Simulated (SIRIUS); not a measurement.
# TaRu (P4/mmm) in SIRIUS: equation of state, part 4 of 4

SIRIUS 7.12.0. Earlier steps stand in the parts before.

### Step 7. Equation of state, PBEsol, 16.74 Å³/atom (volume scaled by 1.06)

Input file sirius.json:

```json
{
  "control": {
    "processing_unit": "cpu",
    "std_evp_solver_name": "lapack",
    "gen_evp_solver_name": "lapack",
    "verbosity": 2,
    "print_forces": false,
    "ortho_rf": true,
    "use_second_variation": true,
    "rmt_max": 3.0,
    "num_bands_to_print": 24,
    "save_wf": true
  },
  "parameters": {
    "electronic_structure_method": "full_potential_lapwlo",
    "xc_functionals": ["XC_GGA_X_PBE_SOL", "XC_GGA_C_PBE_SOL"],
    "core_relativity": "dirac",
    "valence_relativity": "iora",
    "num_fv_states": 33,
    "smearing": "fermi_dirac",
    "smearing_width": 0.0018374661,
    "pw_cutoff": 20,
    "gk_cutoff": 3.61,
    "lmax_apw": 11,
    "lmax_rho": 8,
    "lmax_pot": 8,
    "num_mag_dims": 0,
    "auto_rmt": 0,
    "ngridk": [9, 9, 8],
    "shiftk": [0, 0, 0],
    "num_dft_iter": 80,
    "energy_tol": 1e-07,
    "density_tol": 1e-05,
    "use_symmetry": true
  },
  "settings": {"tol_ne": 1e-10},
  "iterative_solver": {"type": "exact"},
  "mixer": {"type": "anderson", "beta": 0.5, "max_history": 8},
  "unit_cell": {
    "lattice_vectors": [[5.882486779, 0.0, 0.0], [0.0, 5.882486779, 0.0], [0.0, 0.0, 6.5298878788]],
    "atom_types": ["Ru", "Ta"],
    "atom_files": {"Ru": "Ru.json", "Ta": "Ta.json"},
    "atoms": {"Ru": [[0.0, 0.0, 0.0]], "Ta": [[0.5, 0.5, 0.5]]}
  }
}
```

Input file Ru.json:

```json
{
  "name": "ruthenium",
  "symbol": "Ru",
  "number": 44,
  "mass": 101.07,
  "rmin": 1e-06,
  "rmt": 2.45,
  "nrmt": 800,
  "rinf": 16.17,
  "core": "1s2s2p3s3p3d",
  "valence": [
    {"basis": [{"enu": 0.22, "dme": 0, "n": 0, "auto": 0}, {"enu": 0.22, "dme": 1, "n": 0, "auto": 0}]},
    {"l": 0, "n": 1, "basis": [{"enu": 0.32, "dme": 0, "n": 0, "auto": 0}]},
    {"l": 1, "n": 2, "basis": [{"enu": 0.32, "dme": 0, "n": 0, "auto": 0}]},
    {"l": 2, "n": 3, "basis": [{"enu": 0.32, "dme": 0, "n": 0, "auto": 0}]},
    {"l": 3, "n": 4, "basis": [{"enu": 0.32, "dme": 0, "n": 0, "auto": 0}]}
  ],
  "lo": [
    {"l": 0, "basis": [{"enu": 0.32, "dme": 0, "n": 0, "auto": 0}, {"enu": 0.32, "dme": 1, "n": 0, "auto": 0}]},
    {
      "l": 0,
      "basis": [{"enu": -2.3155, "dme": 0, "n": 4, "auto": 1}, {"enu": -2.3155, "dme": 1, "n": 4, "auto": 1}]
    },
    {
      "l": 0,
      "basis": [{"enu": -2.3155, "dme": 1, "n": 4, "auto": 1}, {"enu": 0.32, "dme": 0, "n": 0, "auto": 0}]
    },
    {"l": 0, "basis": [{"enu": 0.32, "dme": 0, "n": 0, "auto": 0}, {"enu": 2.9856, "dme": 0, "n": 0, "auto": 0}]},
    {"l": 1, "basis": [{"enu": 0.32, "dme": 0, "n": 0, "auto": 0}, {"enu": 0.32, "dme": 1, "n": 0, "auto": 0}]},
    {
      "l": 1,
      "basis": [{"enu": -1.2222, "dme": 0, "n": 4, "auto": 1}, {"enu": -1.2222, "dme": 1, "n": 4, "auto": 1}]
    },
    {
      "l": 1,
      "basis": [{"enu": -1.2222, "dme": 1, "n": 4, "auto": 1}, {"enu": 0.32, "dme": 0, "n": 0, "auto": 0}]
    },
    {"l": 1, "basis": [{"enu": 0.32, "dme": 0, "n": 0, "auto": 0}, {"enu": 3.3854, "dme": 0, "n": 0, "auto": 0}]},
    {"l": 2, "basis": [{"enu": 0.32, "dme": 0, "n": 0, "auto": 0}, {"enu": 0.32, "dme": 1, "n": 0, "auto": 0}]},
    {"l": 2, "basis": [{"enu": 0.32, "dme": 1, "n": 0, "auto": 0}, {"enu": 0.32, "dme": 2, "n": 0, "auto": 0}]},
    {"l": 2, "basis": [{"enu": 0.32, "dme": 0, "n": 0, "auto": 0}, {"enu": 2.9189, "dme": 0, "n": 0, "auto": 0}]},
    {"l": 3, "basis": [{"enu": 0.32, "dme": 0, "n": 0, "auto": 0}, {"enu": 0.32, "dme": 1, "n": 0, "auto": 0}]},
    {"l": 3, "basis": [{"enu": 0.32, "dme": 0, "n": 0, "auto": 0}, {"enu": 3.2188, "dme": 0, "n": 0, "auto": 0}]}
  ],
  "free_atom": [... radial grid and density of the free atom, the start of the SCF ...]
}
```

Input file Ta.json:

```json
{
  "name": "tantalum",
  "symbol": "Ta",
  "number": 73,
  "mass": 180.94788,
  "rmin": 1e-06,
  "rmt": 2.55,
  "nrmt": 800,
  "rinf": 15.8,
  "core": "1s2s2p3s3p3d4s4p4d",
  "valence": [
    {"basis": [{"enu": 0.22, "dme": 0, "n": 0, "auto": 0}, {"enu": 0.22, "dme": 1, "n": 0, "auto": 0}]},
    {"l": 0, "n": 1, "basis": [{"enu": 0.32, "dme": 0, "n": 0, "auto": 0}]},
    {"l": 1, "n": 2, "basis": [{"enu": 0.32, "dme": 0, "n": 0, "auto": 0}]},
    {"l": 2, "n": 3, "basis": [{"enu": 0.32, "dme": 0, "n": 0, "auto": 0}]},
    {"l": 3, "n": 4, "basis": [{"enu": 0.32, "dme": 0, "n": 0, "auto": 0}]},
    {"l": 4, "n": 5, "basis": [{"enu": 0.32, "dme": 0, "n": 0, "auto": 0}]}
  ],
  "lo": [
    {"l": 0, "basis": [{"enu": 0.32, "dme": 0, "n": 0, "auto": 0}, {"enu": 0.32, "dme": 1, "n": 0, "auto": 0}]},
    {
      "l": 0,
      "basis": [{"enu": -2.2172, "dme": 0, "n": 5, "auto": 1}, {"enu": -2.2172, "dme": 1, "n": 5, "auto": 1}]
    },
    {
      "l": 0,
      "basis": [{"enu": -2.2172, "dme": 1, "n": 5, "auto": 1}, {"enu": 0.32, "dme": 0, "n": 0, "auto": 0}]
    },
    {"l": 0, "basis": [{"enu": 0.32, "dme": 0, "n": 0, "auto": 0}, {"enu": 2.7806, "dme": 0, "n": 0, "auto": 0}]},
    {"l": 1, "basis": [{"enu": 0.32, "dme": 0, "n": 0, "auto": 0}, {"enu": 0.32, "dme": 1, "n": 0, "auto": 0}]},
    {
      "l": 1,
      "basis": [{"enu": -0.9903, "dme": 0, "n": 5, "auto": 1}, {"enu": -0.9903, "dme": 1, "n": 5, "auto": 1}]
    },
    {
      "l": 1,
      "basis": [{"enu": -0.9903, "dme": 1, "n": 5, "auto": 1}, {"enu": 0.32, "dme": 0, "n": 0, "auto": 0}]
    },
    {"l": 1, "basis": [{"enu": 0.32, "dme": 0, "n": 0, "auto": 0}, {"enu": 3.1497, "dme": 0, "n": 0, "auto": 0}]},
    {"l": 2, "basis": [{"enu": 0.32, "dme": 0, "n": 0, "auto": 0}, {"enu": 0.32, "dme": 1, "n": 0, "auto": 0}]},
    {"l": 2, "basis": [{"enu": 0.32, "dme": 1, "n": 0, "auto": 0}, {"enu": 0.32, "dme": 2, "n": 0, "auto": 0}]},
    {"l": 2, "basis": [{"enu": 0.32, "dme": 0, "n": 0, "auto": 0}, {"enu": 2.7191, "dme": 0, "n": 0, "auto": 0}]},
    {"l": 3, "basis": [{"enu": 0.32, "dme": 0, "n": 0, "auto": 0}, {"enu": 0.32, "dme": 1, "n": 0, "auto": 0}]},
    {
      "l": 3,
      "basis": [{"enu": -0.4647, "dme": 0, "n": 4, "auto": 1}, {"enu": -0.4647, "dme": 1, "n": 4, "auto": 1}]
    },
    {
      "l": 3,
      "basis": [{"enu": -0.4647, "dme": 1, "n": 4, "auto": 1}, {"enu": 0.32, "dme": 0, "n": 0, "auto": 0}]
    },
    {"l": 3, "basis": [{"enu": 0.32, "dme": 0, "n": 0, "auto": 0}, {"enu": 3.8879, "dme": 0, "n": 0, "auto": 0}]},
    {"l": 4, "basis": [{"enu": 0.32, "dme": 0, "n": 0, "auto": 0}, {"enu": 0.32, "dme": 1, "n": 0, "auto": 0}]},
    {"l": 4, "basis": [{"enu": 0.32, "dme": 0, "n": 0, "auto": 0}, {"enu": 3.2727, "dme": 0, "n": 0, "auto": 0}]}
  ],
  "free_atom": [... radial grid and density of the free atom, the start of the SCF ...]
}
```

Input file sirius_start.json:

```json
{
  "control": {
    "processing_unit": "cpu",
    "std_evp_solver_name": "lapack",
    "gen_evp_solver_name": "lapack",
    "verbosity": 1,
    "print_forces": false,
    "ortho_rf": true,
    "use_second_variation": true,
    "rmt_max": 3.0,
    "num_bands_to_print": 24,
    "save_wf": false
  },
  "parameters": {
    "electronic_structure_method": "full_potential_lapwlo",
    "xc_functionals": ["XC_LDA_X", "XC_LDA_C_PW"],
    "core_relativity": "dirac",
    "valence_relativity": "iora",
    "num_fv_states": 33,
    "smearing": "fermi_dirac",
    "smearing_width": 0.0055123983,
    "pw_cutoff": 20,
    "gk_cutoff": 2.89,
    "lmax_apw": 11,
    "lmax_rho": 8,
    "lmax_pot": 8,
    "num_mag_dims": 0,
    "auto_rmt": 0,
    "ngridk": [4, 4, 3],
    "shiftk": [0, 0, 0],
    "num_dft_iter": 30,
    "energy_tol": 0.01,
    "density_tol": 0.05,
    "use_symmetry": true
  },
  "settings": {"tol_ne": 1e-10},
  "iterative_solver": {"type": "exact"},
  "mixer": {"type": "anderson", "beta": 0.5, "max_history": 8},
  "unit_cell": {
    "lattice_vectors": [[5.882486779, 0.0, 0.0], [0.0, 5.882486779, 0.0], [0.0, 0.0, 6.5298878788]],
    "atom_types": ["Ru", "Ta"],
    "atom_files": {"Ru": "Ru.json", "Ta": "Ta.json"},
    "atoms": {"Ru": [[0.0, 0.0, 0.0]], "Ta": [[0.5, 0.5, 0.5]]}
  }
}
```

Run with:

```sh
> OMP_NUM_THREADS=1 sirius.scf --input=sirius_start.json --output=start.json
> OMP_NUM_THREADS=1 sirius.scf --input=sirius.json --output=output.json --task=1
```

It took 2 min on 1 thread of Arm Neoverse V2, shared host; peak memory 0.58 GiB.

It converged, with:

| Item | Value |
| --- | --- |
| Free energy | -548338.5134 eV |
| Band gap on the k mesh | none (metal or under the smearing width) |
| All electrons inside the program's atomic spheres | Ta 70.86; Ru 42.54 (radii Ru 2.45, Ta 2.55 bohr) |

### Step 8. Equation of state, PBEsol

Potentials or basis: all-electron FP-LAPW, apw+lo standard.

No new run: the results of the series are fitted here.

Results:

```
Equilibrium volume                        : 15.49 Å³/atom
Bulk modulus at fixed shape and positions : 273 GPa
Pressure derivative of the bulk modulus   : 4.4
```

Energy against volume, from the lowest point:
```
volume (Å³/atom)  energy (meV/atom)
          14.846              24.55
          15.162               6.17
          15.478               0.00
          15.794               5.02
          16.110              19.84
          16.426              43.40
          16.742              75.05
```

Caveat: the cell was scaled at fixed shape and fractional positions, which overstates the stiffness of a crystal with free parameters, most of all of layers and chains. Spin-orbit coupling is left out, which matters for the levels of Ta.
